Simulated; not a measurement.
# SnS (Cmcm): equation of state

One table from this session's results is given with a row withheld; the runs are named, their logs left out.

The COD cell was measured well above room temperature, so it is larger than a cold one.

Program: an electronic-structure code. Level of theory: DFT PBE, scalar-relativistic, plane waves, PAW. These are calculated values, not measurements.

1 further run of the same task is left out (it didn't finish). Runs told in other sessions of the task aren't counted.

## The starting structure

It takes space group Cmcm (No. 63, orthorhombic). The conventional cell has a = 4.118 Å, b = 11.820 Å, c = 4.119 Å, α = 90.00°, β = 90.00°, γ = 90.00°. Sn (site symmetry m2m) has 5 S at 2.60 to 2.93 Å in its first shell of neighbours. S (site symmetry m2m) is surrounded by 5 Sn at 2.60 to 2.93 Å.

Structure file:

```xyz
4
Lattice="2.0592 -5.9102 0.0000 2.0592 5.9102 0.0000 0.0000 0.0000 4.1188" Properties=species:S:1:pos:R:3 pbc="T T T"
Sn    2.0592   -4.3934    1.0297
Sn    2.0592    4.3934    3.0891
S     2.0592   -1.7934    1.0297
S     2.0592    1.7934    3.0891
```

An earlier run at PBE left this cell at 25.063 Å³/atom and 0.00 GPa (10×10×8 mesh).

Volume factors to run: 0.980, 1.020, 0.960, 1.040.

The first run:

The input, input.yaml:

```yaml
crystal:
  lattice:
    - [2.0453312858, -5.8705060806, 0.0]
    - [2.0453312858, 5.8705060806, 0.0]
    - [0.0, 0.0, 4.0911911588]
  atoms:
    - { symbol: Sn, position: [0.8716774772, 0.1283225228, 0.25] }
    - { symbol: Sn, position: [0.1283225228, 0.8716774772, 0.75] }
    - { symbol: S, position: [0.651721773, 0.348278227, 0.25] }
    - { symbol: S, position: [0.348278227, 0.651721773, 0.75] }
basis:
  ecutwfc: 420
  ecutrho_ratio: 4
kpoints:
  mp_grid: { grid: [10, 10, 8] }
hamiltonian:
  xc: pbe
scf:
  occupations: { method: gaussian, width: 0.05 }
output:
  forces: true
  stress: true
  eigenvalues: true
relax:
  f_tol: 0.01
  max_steps: 40
  cell: { stress_tol: 0.1, fix: [volume] }
```

Command:

```
> dft run input.yaml --threads 2 --pin off --max-ram 2662MiB --backend cpu --events-out ev --progress --plain --runs-dir out
```

Among the steps run: At 0.980 of the relaxed volume; Volume × 1.020; At 0.960 of the relaxed volume; Scaling the volume by 1.040.

One table of the session follows, with a row left open; its other results are not shown here.

It belongs to the step «Energy and pressure against volume». 

| volume (Å³/atom) | energy (meV/atom) | pressure (GPa) | gap (eV) |
| --- | --- | --- | --- |
| 24.060 | 3.59 | 1.23 | 0.27 |
| 24.562 | 0.85 | 0.55 | 0.33 |
| 25.063 | 0.00 | 0.00 | 0.39 |
| 25.564 | ? | ? | ? |
| 26.066 | 2.31 | -0.70 | 0.48 |

Estimate the missing values for volume (Å³/atom) = 25.564.

Worked estimate for «energy (meV/atom)». A straight line through the neighbours (25.063, 0.00) and (26.066, 2.31) gives 0.00 + (2.31 − 0.00) × (25.564 − 25.063) / (26.066 − 25.063) = 1.15; a parabola fitted to 3 rows on both sides gives 0.49.

As computed: energy (meV/atom): 0.62; pressure (GPa): -0.42; gap (eV): 0.44. In «energy (meV/atom)» the line misses by +0.53 and the parabola by -0.13.
